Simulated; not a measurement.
**CdSe: start and end of a relaxation**

The guess for CdSe was made by a generator: species swapped into a database cell of PbSe (Cmcm, No. 63), with Cd on the Pb sites. The dimensions are guesses.

start.cif

```cif
data_structure
_symmetry_space_group_name_H-M 'P 1'
_symmetry_Int_Tables_number 1
_cell_length_a 6.2349
_cell_length_b 6.2349
_cell_length_c 4.2680
_cell_angle_alpha 90.000
_cell_angle_beta 90.000
_cell_angle_gamma 141.287
_cell_volume 103.77
loop_
_atom_site_label
_atom_site_type_symbol
_atom_site_fract_x
_atom_site_fract_y
_atom_site_fract_z
_atom_site_occupancy
Cd1 Cd 0.63176 0.36824 0.75000 1
Cd2 Cd 0.36824 0.63176 0.25000 1
Se1 Se 0.86129 0.13871 0.75000 1
Se2 Se 0.13871 0.86129 0.25000 1
```

All numbers below come from DFT PBE, scalar-relativistic, plane waves, PAW. Cutoff 420 eV, Gaussian smearing, Γ-centred meshes. Cell and atoms relax first on a coarse mesh and then on a converged one. In between, the cell is made exact in the group found at 0.06 Å. The steps can't lower the symmetry of their start. No spin polarisation.

end.cif

```cif
data_structure
_symmetry_space_group_name_H-M 'P 1'
_symmetry_Int_Tables_number 1
_cell_length_a 7.6377
_cell_length_b 7.6377
_cell_length_c 3.9521
_cell_angle_alpha 90.000
_cell_angle_beta 90.000
_cell_angle_gamma 150.102
_cell_volume 114.92
loop_
_atom_site_label
_atom_site_type_symbol
_atom_site_fract_x
_atom_site_fract_y
_atom_site_fract_z
_atom_site_occupancy
Cd1 Cd 0.67258 0.32742 0.75000 1
Cd2 Cd 0.32742 0.67258 0.25000 1
Se1 Se 0.86037 0.13963 0.75000 1
Se2 Se 0.13963 0.86037 0.25000 1
```

The symmetry stays Cmcm (No. 63). The volume per atom grows by 10.7 %, from 25.9 to 28.7 Å³. The shortest distance goes from 2.70 Å (Cd–Se) to 2.77 Å (Cd–Se). The energy falls by about 0.13 eV/atom (the start's value is from the coarse mesh).

For CdSe, the volume per atom is 28.7 Å³, the density is 5.5 g/cm³ and the formation energy is −0.421 eV/atom. The gap on the 10×10×10 mesh of the 4-atom cell is 0.19 eV.

Formation energies are uncorrected and refer to the elements' standard structures at the same level.

The last run used Gaussian smearing of 0.01 eV. No dispersion correction is applied, so the spacing and binding between layers, chains or molecules are poorly described. Kohn–Sham gaps at this level usually fall short of measured ones. The reference form of Se is held partly by dispersion forces, which this level lacks. Small gaps are read on the mesh alone, and bands can cross between its points. A structure relaxed within its symmetry needn't be a true minimum. In all, the 4 runs took 7.8 min on 1 thread of Intel(R) Xeon(R) Platinum 8488C (Sapphire Rapids), with other jobs on the host. Another cell of CdSe relaxed alike, in F-43m (a Materials Project cell), lies 212 meV/atom lower, so this cell isn't the stable form at this level.
